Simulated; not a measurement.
Here is a calculation.

Contents of input.yaml:

```yaml
crystal:
  lattice:
    - [1.6165890435, 0.9333381194, 4.5309241552]
    - [-1.6165890435, 0.9333381194, 4.5309241552]
    - [0.0, -1.8666762389, 4.5309241552]
  atoms:
    - { symbol: Sc, position: [0.0, 0.0, 0.0] }
    - { symbol: O, position: [0.410299, 0.410299, 0.410299] }
    - { symbol: O, position: [0.589701, 0.589701, 0.589701] }
    - { symbol: H, position: [0.5, 0.5, 0.5] }
hamiltonian:
  xc: pbe
  pseudopotentials: { kind: paw }
kpoints:
  mp_grid: { grid: [10, 10, 10] }
scf:
  occupations: { method: fermi_dirac, width: 0.05 }
output:
  forces: true
  stress: true
  eigenvalues: true
  write_density: true
  write_potential: true
  elf: true
  volumetric_format: npy
```

Potentials or basis: built-in PAW.

Run with:

```bash
$ dft run input.yaml --threads 2 --pin off --max-ram 5120MiB --backend cpu --events-out ev --progress --plain --runs-dir out
```

Q: Estimate the pressure.

A: -0.9 GPa.

Q: Predict the largest force.

A: 0.042 eV/Å.

Forces in eV/Å, atoms in the order of the input:
```
Sc   0.000  0.000  0.000
O    0.000  0.000 -0.042
O    0.000  0.000  0.042
H    0.000  0.000  0.000
```

Caveat: the pressure holds a Pulay correction of +0.6 GPa for the finite cutoff.

Run time: the PBE single point behind this (4 atoms in its input) took 2.7 s of wall time on 2 threads of Intel Xeon Platinum 8581C (Emerald Rapids), with a peak memory of 0.44 GiB. The host was shared with other jobs. The program was a development build.
